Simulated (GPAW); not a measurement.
The system is CdNi3N.

```
CELL_PARAMETERS angstrom
3.84830 0.00000 0.00000
0.00000 3.84830 0.00000
0.00000 0.00000 3.84830
ATOMIC_POSITIONS crystal
Cd 0.00000 0.00000 0.00000
Ni 0.50000 0.50000 0.00000
Ni 0.50000 0.00000 0.50000
Ni 0.00000 0.50000 0.50000
N 0.50000 0.50000 0.50000
```

- Program: GPAW 26.7.0
- Task: single point
- Functional: PBE
- Potentials or basis: GPAW PAW data sets (gpaw-data 1.2.1)
- Cutoff: 800 eV
- Basis: pw
- k mesh: 7 × 7 × 7
- Occupations: fermi-dirac, width 0.05 eV
- Spin: collinear spin, ferromagnetic start
- Starting moments: [0.0, 1.0, 1.0, 1.0, 0.0] μB

On this cell: pressure 3.2 GPa; largest force zero by symmetry; net moment 0.00 μB per cell; band gap on the k mesh none (metal or under the smearing width).

The same run follows on a disturbed copy (atoms moved at random, drawn with an rms of 0.05 Å):

```
Cd Ni N
1.0
     3.84830    0.00000    0.00000
     0.00000    3.84830    0.00000
     0.00000    0.00000    3.84830
Cd Ni N
1 3 1
Direct
  0.99119 0.00636 0.00856
  0.50120 0.50912 0.00479
  0.51108 0.98698 0.49013
  0.99337 0.49803 0.50742
  0.50727 0.50273 0.50098
```

Q: What does the disturbed cell give?

A: The energy (extrapolated to zero smearing) moves by +16.1 meV/atom; pressure 4.1 GPa; largest force 1.059 eV/Å; net moment 0.00 μB per cell; band gap on the k mesh none (metal or under the smearing width).

Forces on the atoms (eV/Å):
```
Cd   0.475 -0.047 -0.299
Ni  -0.198 -0.249 -0.267
Ni  -0.438  0.874  0.408
Ni   0.772  0.016 -0.010
N   -0.611 -0.593  0.167
```

Stress tensor (GPa, compression positive):
```
 4.14 -0.02 -0.29
-0.02  4.39  0.09
-0.29  0.09  3.79
```

Caveats: the stock nickel data set gives pressures a few GPa off other programs; the run has no moments, though such compounds are often magnetic; a magnetic state may lie lower.

Of two timed runs behind this (PBE single point; inputs of 5 atoms), the shorter took 5 min of wall time and the longer 26 min, on one thread of Arm Neoverse N1 or Arm Neoverse V2. The hosts were shared, so the times are rough.
